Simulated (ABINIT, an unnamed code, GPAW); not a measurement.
**NbRu3: 3 runs at one level of theory**

```
CELL_PARAMETERS angstrom
3.88511 0.00000 0.00000
0.00000 3.88511 0.00000
0.00000 0.00000 3.88511
ATOMIC_POSITIONS crystal
Ru 0.50000 0.00000 0.50000
Ru 0.50000 0.50000 0.00000
Ru 0.00000 0.50000 0.50000
Nb 0.00000 0.00000 0.00000
```

The cell comes from a database or a generator and needn't be the stable form of this composition.

Alike in all runs: task single point; functional PBEsol; k mesh 7 × 7 × 7; occupations fermi-dirac, width 0.05 eV; no spin polarisation; no spin-orbit coupling. Pressure is positive in compression and, in plane waves, holds the error of the finite cutoff.

| program and potentials | plane-wave cutoff (eV) | notes | pressure (GPa) |
| --- | --- | --- | --- |
| unnamed code, all-electron LAPW, scalar-relativistic | - | - | -7.34 |
| ABINIT, PseudoDojo NC SR PBEsol v0.4.1 standard | 1143 | - | -7.02 |
| GPAW, PAW data sets generated for this functional | 600 | - | -8.14 |

The pressure spans -8.14 (GPAW, PAW data sets generated for this functional) to -7.02 GPa (ABINIT, PseudoDojo NC SR PBEsol v0.4.1 standard), with all-electron results at -7.34.

Differences between rows come from potentials, basis sets and numerical settings, since the functional is the same but for its coding. Runs on potential files found faulty are left out.

All three calculations place this ordered fcc-type cell under tension, so PBEsol would favour a smaller volume. The sign is secure, as the spread between programs is small compared with the pressure itself. The norm-conserving result of -7.02 GPa lies closer to the all-electron value of -7.34 GPa than the PAW result of -8.14 GPa does, perhaps because the latter's lower cutoff leaves a larger basis-set contribution to the stress.

Partly filled 4d bands give strong cohesion and a high bulk modulus in alloys of this kind, so a pressure of this size probably reflects only a modest excess in lattice parameter. Such an excess would be expected if the cell had been relaxed with PBE, which generally gives larger volumes than PBEsol for 4d metals. Because every atom sits on a site fixed by the cubic symmetry, relaxation within that symmetry would change only the lattice parameter. Its equilibrium value can't be derived from the pressure at a single volume without the compressibility.

Wall time with 4 atoms in the input: PBEsol single point in the unnamed code, 9.2 s on 2 threads of Intel Xeon 6975P-C (Granite Rapids). The hosts were shared with other jobs. The unnamed code was a development build.
